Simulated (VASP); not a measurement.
Wanted: the native input for a VASP 6.6.1 run.

```
Task                   : single point
Functional             : PBE
Potentials or basis    : VASP PAW PBE potentials, release 64 (La, P)
Cutoff                 : 520 eV
k mesh                 : 10 × 10 × 10
Occupations            : fermi-dirac, width 0.05 eV
Spin                   : no spin polarisation
Dipole correction      : no
Further INCAR settings : ALGO = Fast; EDIFF = 1e-06; NBANDS = 15
```

The structure of LaP lies in POSCAR:

```
LaP
1.0
    0.0000000000      2.9975495355      3.0426250000
    2.9975495355      0.0000000000      3.0426250000
    2.9975495355      2.9975495355      0.0000000000
La P
1 1
Direct
    0.0000000000      0.0000000000      0.0000000000
    0.5000000000      0.5000000000      0.5000000000
```

The cell isn't the ideal one: z stretched by +1 % at fixed volume.

The input as run:

INCAR

```
SYSTEM = LaP
  PREC = Accurate
  ENCUT = 520
  EDIFF = 1E-6
  ISMEAR = -1
  SIGMA = 0.05
  LREAL = .FALSE.
  LASPH = .TRUE.
  NELM = 100
  ALGO = Fast
  ISIF = 2
  LWAVE = .FALSE.
  LCHARG = .FALSE.
  GGA = PE
  NBANDS = 15
```

KPOINTS

```
regular mesh
0
G
  10 10 10
  0 0 0
```

Potentials or basis: VASP PAW PBE potentials, release 64 (La, P).

Run with:

```sh
$ cat potpaw_PBE.64/La/POTCAR potpaw_PBE.64/P/POTCAR > POTCAR
$ mpirun -np 1 vasp_std > vasp.out
```

Results of the run:

```json
{"Pressure": "0.9 GPa", "Band gap on the k mesh": "none (metal or under the smearing width)"}
```

Wall time 3.4 min on 1 thread of AMD EPYC 7R13 Processor (Zen 3) (shared host), peak memory 0.23 GiB.
